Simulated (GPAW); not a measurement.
Crystal: MnS.

```
CELL_PARAMETERS angstrom
0.00000 2.60450 2.60450
2.60450 0.00000 2.60450
2.60450 2.60450 0.00000
ATOMIC_POSITIONS crystal
Mn 0.00000 0.00000 0.00000
S 0.50000 0.50000 0.50000
```

* Program: GPAW 26.7.0
* Task: relaxation of cell and atoms
* Functional: revPBE
* Dispersion: D3(BJ)
* Potentials or basis: the program's PAW data sets (release 1.2.1) made for this functional
* Cutoff: 600 eV
* Basis: pw
* k mesh: 9 × 9 × 9
* Occupations: fermi-dirac, width 0.05 eV
* Spin: collinear spin, ferromagnetic start
* Starting moments: [4.0, 0.0] μB

At the start: pressure -7.7 GPa; volume 17.67 Å³/atom.

How do energy, volume and symmetry change on relaxing?

Over 26 steps the energy falls by 59.8 meV/atom and the volume is 15.82 Å³/atom (-10.5 %); space group Fm-3m (No. 225, to 0.05 Å); moment 4.38 μB per cell.

The path:
```csv
step,energy change (eV),largest force (eV/Å),pressure (GPa),volume (Å³)
1,0.0000,0.0000,-7.70,35.33
2,-0.0287,0.0000,-6.91,34.70
3,0.4175,0.0000,1.13,30.29
4,0.4123,0.0000,5.63,30.81
5,-0.1104,0.0000,26.09,31.48
6,-0.1061,0.0000,-4.01,32.33
7,-0.1090,0.0000,-3.87,32.22
8,0.4250,0.0000,2.68,29.51
9,0.4161,0.0000,0.99,30.53
10,0.1866,0.0000,291.29,31.19
11,-0.1168,0.0000,-3.22,31.86
12,-0.1169,0.0000,-3.20,31.85
13,0.3794,0.0000,71.19,31.02
14,-0.1176,0.0000,-3.03,31.81
15,-0.1182,0.0000,-2.81,31.78
16,-0.0597,0.0000,125.87,31.35
17,-0.1184,0.0000,-2.73,31.77
18,-0.1185,0.0000,-2.65,31.76
19,-0.1097,0.0000,27.70,31.47
20,-0.1189,0.0000,-2.37,31.74
21,-0.1191,0.0000,-2.06,31.71
22,-0.1187,0.0000,4.47,31.58
23,-0.1195,0.0000,-1.07,31.67
24,-0.1196,0.0000,-0.46,31.65
25,-0.1196,0.0000,0.11,31.64
26,-0.1196,0.0000,-0.01,31.64
```

Final structure:
```yaml
crystal:
  lattice:
    - [0.00000, 2.51039, 2.51039]
    - [2.51039, 0.00000, 2.51039]
    - [2.51039, 2.51039, 0.00000]
  atoms:
    - { symbol: Mn, position: [0.00000, 0.00000, 0.00000] }
    - { symbol: S, position: [0.50000, 0.50000, 0.50000] }
```

Caveat: each step starts from the last one's moments, so a moment once lost doesn't come back; the real-space grid changes only in steps as the cell moves; the volume moved by -10 % from the deposited cell, more than functionals usually miss; a cell with one magnetic atom can't hold antiferromagnetic order, which such compounds often take; pairwise dispersion overbinds metals, which lowers pressure and volume.

Timing: the revPBE+D3(BJ) cell relaxation behind this (2 atoms in its input) took 13 min on one thread of Arm Neoverse V1. The host was shared with other jobs, which can slow a run.
